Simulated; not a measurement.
The cell comes from COD entry 2106221, which wasn't checked; take it as a given geometry.

An input for Na2S and the output that it gave: DFT, PBE, all-electron LAPW, scalar-relativistic.

```yaml
crystal:
  lattice:
    - [4.4269009266, 0.0, 0.0]
    - [-2.2134504633, 3.8338086625, 0.0]
    - [0.0, 0.0, 5.815]
  atoms:
    - { symbol: Na, position: [0.0, 0.0, 0.0] }
    - { symbol: Na, position: [0.0, 0.0, 0.5] }
    - { symbol: Na, position: [0.3333333333, 0.6666666667, 0.75] }
    - { symbol: Na, position: [0.6666666667, 0.3333333333, 0.25] }
    - { symbol: S, position: [0.3333333333, 0.6666666667, 0.25] }
    - { symbol: S, position: [0.6666666667, 0.3333333333, 0.75] }
kpoints:
  mp_grid: { grid: [7, 7, 5] }
  band_path:
    path:
      - [0.0, 0.0, 0.0]
      - [0.5, 0.0, 0.0]
      - [0.3333333333, 0.3333333333, 0.0]
      - [0.0, 0.0, 0.0]
      - [0.0, 0.0, 0.5]
      - [0.5, 0.0, 0.5]
      - [0.3333333333, 0.3333333333, 0.5]
      - [0.0, 0.0, 0.5]
      - [0.5, 0.0, 0.5]
    npoints: 8
scf:
  occupations: { method: fermi_dirac, width: 0.03 }
hamiltonian:
  xc: pbe
  pseudopotentials: { kind: all_electron, lapw: { basis_error: 0.0005 } }
output:
  forces: true
  stress: true
  eigenvalues: true
  populations: true
  dos: { projected: true, de: 0.2, e_range: [-14, 8] }
```

Output:

```
Na: projections on atomic orbitals take those of the free atom 1s2 2s2 2p6 3s1, of charge +0.00 (hamiltonian.pseudopotentials.projection_atoms)
S: projections on atomic orbitals take those of the free atom 1s2 2s2 2p6 3s2 3p4, of charge +0.00 (hamiltonian.pseudopotentials.projection_atoms)
LAPW: plane waves up to 7.458 Å⁻¹, error target 5.0e-4 eV per atom; small_component_spin mean_spin; Na in spheres of 1.318 Å, 9 of its electrons in bands, Dirac shells []; S in spheres of 1.238 Å, 14 of its electrons in bands, Dirac shells []
Engine: dft
Pseudopotentials: kind: all_electron
Pseudopotential: Na, LAPW, valence charge 9, Koelling and Harmon's equation, gaussian nucleus
Pseudopotential: S, LAPW, valence charge 14, Koelling and Harmon's equation, gaussian nucleus
Functional definition: PBE
  parameter kappa = 0.804
  parameter beta = 0.06672455060314922
  exchange = pbe_x(kappa = kappa, mu = beta*pi^2/3)
  correlation = pbe_c(beta = beta)
Crystal: 6 atoms, lattice volume = 98.692 Å³
Basis set: ecut = 211.9421560456793 eV, 685 PW (Γ), exchange–correlation at level 2
Bands: 39, of which v1, the nominal top of the filled ones, is band 32 counted from 1 (31 counted from 0)
Symmetry: 24 space group operations
Space group: P63/mmc (ITA 194), of the structure as read, at distance tolerance 4.6e-5 Å
k-points: 24 of 245
Non-local potential: Na, projectors of the file, none
Non-local potential: S, projectors of the file, none
Initial density: superposition of atomic densities (chi_scale 0.1, normalization cell, long waves kept (reshape's long-wave potential 0.00 eV rms))
Initial wavefunctions: plane waves of lowest kinetic energy (no species holds an atomic orbital)
Functional: x = pbe(κ = 0.804, μ = 0.2195149727645171), c = pbe(β = 0.06672455060314922)
iter 1 solved again at ethr=5.33e-3 eV; its pass at ethr=1.00e-1 eV (dr2=3.41e0 eV) is discarded
SCF iter   1: F=—  HF=-39412.185425 eV  |F-HF|=—  |Δ(HF+E_count)|=         —  Δρ=3.85e-2  dr2=3.41e0  ethr=5.33e-3  ⟨swp⟩=2.0  Hψ=6080  notcnv=0
preconditioner: auto → Resta (q_TF=auto, 2.538 Å⁻¹)  ε∞=2.2  [insulator: Δε(μ)=3.618 eV  Ē_g=21.279 eV  σ=0.030 eV  W_gap=1.00  n_scr=22 (ndim 8)  ℏωp=23.6 eV  f_vac=0.000  D(μ)=0.00/eV (n_scr^D=0)  ε∞_Penn≈2.2]
SCF iter   2: F=—  HF=-39410.911623 eV  |F-HF|=—  |Δ(HF+E_count)|=    1.27e0  Δρ=1.42e-2  dr2=4.55e-1  ethr=5.33e-3  ⟨swp⟩=3.0  Hψ=2934  notcnv=0
SCF iter   3: F=—  HF=-39410.831994 eV  |F-HF|=—  |Δ(HF+E_count)|=   7.96e-2  Δρ=6.51e-3  dr2=8.86e-2  ethr=7.11e-4  ⟨swp⟩=2.0  Hψ=2833  notcnv=0  defer=1
iter 4 solved again at ethr=1.18e-6 eV; its pass at ethr=1.39e-4 eV (dr2=7.57e-4 eV) is discarded
SCF iter   4: F=—  HF=-39410.830422 eV  |F-HF|=—  |Δ(HF+E_count)|=         —  Δρ=1.00e-3  dr2=7.56e-4  ethr=1.18e-6  ⟨swp⟩=2.0  Hψ=4741  notcnv=0
the basis was enlarged: its passes take 2.7 MiB over the memory plan, 2 of 2 planned eigensolver slots
SCF iter   5: F=—  HF=-39410.830062 eV  |F-HF|=—  |Δ(HF+E_count)|=   3.59e-4  Δρ=3.22e-4  dr2=9.12e-5  ethr=1.18e-6  ⟨swp⟩=3.0  Hψ=2792  notcnv=0
SCF iter   6: F=—  HF=-39410.830088 eV  |F-HF|=—  |Δ(HF+E_count)|=   2.58e-5  Δρ=9.01e-5  dr2=8.36e-6  ethr=1.42e-7  ⟨swp⟩=3.0  Hψ=2768  notcnv=0
SCF iter   7: F=—  HF=-39410.830105 eV  |F-HF|=—  |Δ(HF+E_count)|=   1.72e-5  Δρ=1.44e-5  dr2=2.22e-7  ethr=1.31e-8  ⟨swp⟩=3.0  Hψ=2835  notcnv=0
SCF iter   8: F=-39410.830106 eV  HF=-39410.830106 eV  |F-HF|=4.79e-9  |Δ(HF+E_count)|=   3.09e-7  Δρ=1.64e-6  dr2=4.61e-9  ethr=3.47e-10  ⟨swp⟩=3.0  Hψ=2856  notcnv=0
SCF 1 converged in 8 iterations: F = -39410.830106 eV  dr2 = 4.61e-9
NSCF: frozen V_eff on 65 k-points
SCF converged after 8 iterations
Free energy (F): -39410.830106 eV
Harris-Foulkes:  -39410.830106 eV  (|F-HF|=4.79e-9)
Internal energy: -39410.830106 eV  (E = F + TS)
E sigma→0 (E₀):  -39410.830106 eV
Fermi energy:    7.210016 eV
--- Per-component energies (eV) ---
  E_band       = -3249.972410
  E_kinetic    = 39535.487744
  E_xc         = -2969.139468
  E_electrostatic = -75977.178381  (all electrons and nuclei)
  E_smearing   = -0.000000  (= −TS)
  E_closure    = 0.000000  (closes the sum)
  E_atoms      = -39392.246354  (free atoms, spherical and without spin; not in F)
  Σ components = -39410.830106   (vs F -39410.830106, Δ=0.00e0)
  Basis errors (estimates in eV, not in F): energy 2.1e-4 per atom: plane waves 1.8e-4 (9.6e-5 summed), levels above the bands 6.5e-93, relativity 1.9e-8, radial functions 2.4e-5, core shells 1.4e-12; eigenvalues (radial functions only) 5.6e-7; not estimated: angular momenta, meshes, grids; target (lapw.basis_error) 5.0e-4; muffin-tin radii Na 1.318 Å, S 1.238 Å
--- Forces (eV/Å), atoms counted from 1 ---
  atom   1  Na     0.00000000     0.00000000     0.00000000
  atom   2  Na     0.00000000     0.00000000     0.00000000
  atom   3  Na     0.00000000    -0.00000000     0.00000000
  atom   4  Na     0.00000000     0.00000000     0.00000000
  atom   5  S      0.00000000    -0.00000000     0.00000000
  atom   6  S     -0.00000000     0.00000000     0.00000000
  max |Σ_I F_I| component: 2.31e-18 eV/Å
--- Stress (GPa, compression-positive) ---
       10.864317       0.000000       0.000000
       -0.000000      10.864317       0.000000
        0.000000       0.000000      10.214371
  P = ⅓ Tr σ = 10.6477 GPa (106.477 kbar)
--- Band table (eV; the first three rows and the last of 24) ---
  k-point 0: bands = ["-197.7443", "-197.7443", "-142.5165", "-142.5165", "-142.5165", "-142.5165", "-142.4966", "-142.4966", "-45.7827", "-45.7656", "-44.9272", "-44.9263", "-17.8616", "-17.6979", "-17.6979", "-17.6641", "-17.6641", "-17.6616", "-16.8934", "-16.8934", "-16.8765", "-16.8765", "-16.8641", "-16.8330", "-5.7451", "-4.8629", "2.8793", "4.3416", "4.3416", "4.9765", "4.9765", "5.9686", "8.4507", "10.0158", "12.3442", "12.3442", "13.1547", "13.1547", "13.4378"]
  k-point 1: bands = ["-197.7443", "-197.7443", "-142.5165", "-142.5165", "-142.5165", "-142.5165", "-142.4966", "-142.4966", "-45.7811", "-45.7672", "-44.9271", "-44.9264", "-17.8427", "-17.6947", "-17.6947", "-17.6809", "-17.6674", "-17.6674", "-16.8917", "-16.8917", "-16.8781", "-16.8781", "-16.8616", "-16.8364", "-5.6667", "-4.9540", "3.0748", "4.3974", "4.3974", "4.9109", "4.9109", "5.4302", "8.9385", "10.0936", "12.0726", "12.0726", "12.7692", "12.7692", "13.7423"]
  k-point 2: bands = ["-197.7443", "-197.7443", "-142.5165", "-142.5165", "-142.5165", "-142.5165", "-142.4966", "-142.4966", "-45.7768", "-45.7715", "-44.9269", "-44.9266", "-17.7931", "-17.7313", "-17.6863", "-17.6863", "-17.6759", "-17.6759", "-16.8874", "-16.8874", "-16.8822", "-16.8822", "-16.8545", "-16.8449", "-5.4564", "-5.1848", "3.6348", "4.4787", "4.5481", "4.5481", "4.7442", "4.7442", "9.7063", "10.1194", "11.9571", "11.9571", "12.2232", "12.2232", "13.8544"]
  k-point 23: bands = ["-197.7443", "-197.7443", "-142.5165", "-142.5165", "-142.5165", "-142.5165", "-142.4966", "-142.4966", "-45.7764", "-45.7712", "-44.9269", "-44.9268", "-17.7971", "-17.7328", "-17.6978", "-17.6977", "-17.6815", "-17.6797", "-16.8961", "-16.8930", "-16.8902", "-16.8856", "-16.8431", "-16.8425", "-5.0454", "-4.9990", "2.9505", "2.9506", "3.4655", "3.8810", "5.1699", "5.3320", "11.0947", "11.2152", "11.8925", "12.3286", "13.0404", "13.6532", "14.2073"]
--- Löwdin populations: 6 sites ---
  site symbol       q [e]
     0     Na     10.3647
     1     Na     10.3647
     2     Na     10.3631
     3     Na     10.3631
     4      S     17.1798
     5      S     17.1798
  spilling = 0.002434 (of n_electrons = 76.000000)
```

Timing: the run behind this (6 atoms in its input) took 18 s of wall time on 2 threads (processor not recorded). The program was a development build.
